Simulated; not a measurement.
# An elastic constant from a strain scan in AlGaN2

All numbers below come from DFT PBE, scalar-relativistic, plane waves, PAW. Cutoff 420 eV, Γ-centred 12×12×6 k-points, Gaussian smearing of 0.05 eV. No spin polarisation. Energies are free energies at this smearing, counted from the undisturbed cell; pressure is positive in compression.

The undisturbed cell (relaxed at this level; it needn't be the usual structure):

```
Al Ga N
1.0
     3.17222    0.00000    0.00000
    -1.58611    2.74722    0.00000
     0.00000    0.00000    5.14278
Al Ga N
1 1 2
Direct
  0.00000 0.00000 0.99930
  0.66667 0.33333 0.49727
  0.66667 0.33333 0.11166
  0.00000 0.00000 0.62817
```

The cell is strained by ε times the Voigt pattern (0, 0, 0, 0, 1, 0) (xx, yy, zz, yz, xz, xy; engineering shear) with fractional coordinates fixed. The cell holds 4 atoms in V0 = 44.82 Å³. The stress column is τ = (1/V0) dE/dε, got from the stress tensor σ (compression positive) at each point as −det(1 + εP) σ : P(1 + εP)⁻¹, with P the pattern as a tensor.

| ε | ΔE (meV/atom) | τ (GPa) |
| --- | --- | --- |
| -0.0350 | 4.720 | -3.866 |
| -0.0300 | 3.471 | -3.314 |
| -0.0250 | 2.407 | -2.761 |
| -0.0200 | 1.536 | -2.209 |
| -0.0150 | 0.864 | -1.657 |
| -0.0100 | 0.381 | -1.104 |
| -0.0050 | 0.094 | -0.552 |
| 0.0000 | 0.000 | 0.000 |
| 0.0050 | 0.094 | 0.552 |
| 0.0100 | 0.381 | 1.104 |
| 0.0150 | 0.864 | 1.657 |
| 0.0200 | 1.536 | 2.209 |
| 0.0250 | 2.407 | 2.761 |
| 0.0300 | 3.471 | 3.314 |
| 0.0350 | 4.720 | 3.866 |
| 0.0400 | ? | ? |

**Question.** Which combination of elastic constants does this scan measure, and how large is it?

**Answer.** For small ε, τ = τ0 + Kε with K = pᵀCp, which for this pattern is C55 in the Cartesian frame shown. The parabola through τ at ε = -0.0050, 0 and 0.0050 has slope K = 110 GPa at zero. The energies per cell, E = NΔE, of the wider pair ε = ±0.0300 give K = 2[E(ε₊)/ε₊ − E(ε₋)/ε₋]/[(ε₊ − ε₋)V0] = 110 GPa, in agreement. These are clamped-ion values.

**Question.** Predict the withheld row at ε = 0.0400 from the harmonic law, and compare.

**Answer.** ΔE = V0(τ0 ε + Kε²/2)/N = 6.178 meV/atom and τ = 4.42 GPa. The calculation gives 6.173 meV/atom and 4.42 GPa, a miss of 0.01 meV/atom at most, so the harmonic law still holds here.

Forces appear on the atoms along this scan, and letting them relax would lower the energy and soften the response.

Cost: 9 runs of about 2.1 core-minutes in all, on Intel Xeon 6975P-C (Granite Rapids) (shared hosts).